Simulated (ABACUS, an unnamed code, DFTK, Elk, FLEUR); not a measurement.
# Fitting the PBE energy curve of GaP

```yaml
crystal:
  lattice:
    - [0.00000, 2.72525, 2.72525]
    - [2.72525, 0.00000, 2.72525]
    - [2.72525, 2.72525, 0.00000]
  atoms:
    - { symbol: Ga, position: [0.00000, 0.00000, 0.00000] }
    - { symbol: P, position: [0.75000, 0.75000, 0.75000] }
```

The cell was scaled at fixed shape and fractions and run with ABACUS, PseudoDojo NC SR 0.4.1 PBE standard, plane waves, cutoff 1102 eV; PBE, k mesh 8 × 8 × 8 on the cell of 2 atoms, fermi-dirac occupations of 0.05 eV, no spin polarisation, no spin-orbit coupling. Energies are those that the program minimises, any entropy of the smearing included.

| V (Å³/atom) | energy over the lowest row (meV/atom) |
| --- | --- |
| 19.0260 | 47.08 |
| 19.4308 | 27.67 |
| 19.8356 | 13.79 |
| 20.2404 | 4.88 |
| 20.6452 | ? |
| 21.0500 | 0.00 |
| 21.4548 | 3.17 |

Question: Fit the third-order Birch-Murnaghan form, give V0, B0 and B′, and predict the energy left open.

Answer: With y = (V0/V)^(2/3), E = E0 + (9 V0 B0/16) [(y - 1)³ B′ + (y - 1)² (6 - 4y)]. Least squares through the rows shown give V0 = 20.8924 Å³/atom, E0 = -0.28 meV, B0 = 76.72 GPa (1 eV/Å³ = 160.218 GPa) and B′ = 4.48, with a largest miss of 0.00 meV. At V = 20.6452 the form with these constants gives 0.44 meV; the run gave 0.44 meV an atom. Other set-ups at this level, from all their volumes (Å³/atom, GPa): unnamed code, unnamed-code PAW (earlier soft set): V0 20.871, B0 76.89; DFTK, PseudoDojo SR PBE 0.4.1 standard (PBE): V0 20.894, B0 76.73; Elk, all-electron APW+lo, large basis: V0 20.867, B0 76.82; FLEUR, all-electron, FLAPW: V0 20.864, B0 76.84. Measured volume: 20.24 Å³/atom (pmc:10995952, doi:10.1021/acs.cgd.3c01337), so the fit lies +3.2 % from it. Measured modulus: 87.5 GPa (arxiv:1709.06667), so the fit lies -12.3 % from it. The runs are for a static lattice.

The fit reproduces the omitted energy, which confirms a smooth curve near the minimum but says nothing about the accuracy of the functional. GaP comes out too large and too soft, the usual underbinding of PBE in semiconductors: its gradient correction favours inhomogeneous densities and so weakens the cohesion of the polar covalent Ga-P network. The all-electron volumes of 20.864 and 20.867 Å³/atom lie far closer to the fit than to experiment, so the pseudopotential can account for only a small part of the error.

The two deviations are largely one. Stretched bonds resist compression less, and with B′ = 4.48 the fitted curve stiffens enough on compression to the measured volume to recover essentially the whole missing modulus. This suggests that PBE misplaces the minimum more than it misjudges the stiffness of the bonds at a given length. Lattice vibrations don't explain the discrepancy, since zero-point and thermal motion would normally expand and soften the calculated crystal further. The narrow volume range doesn't test the fit near the pressure-induced transition to denser, more highly coordinated phases.

Wall-clock times with 2 atoms in the input, where recorded: PBE equation of state in the unnamed code, 9.8 s on one thread. Each time covers all that its run computed. The hosts were shared, so the times are rough. The unnamed code was a development build.
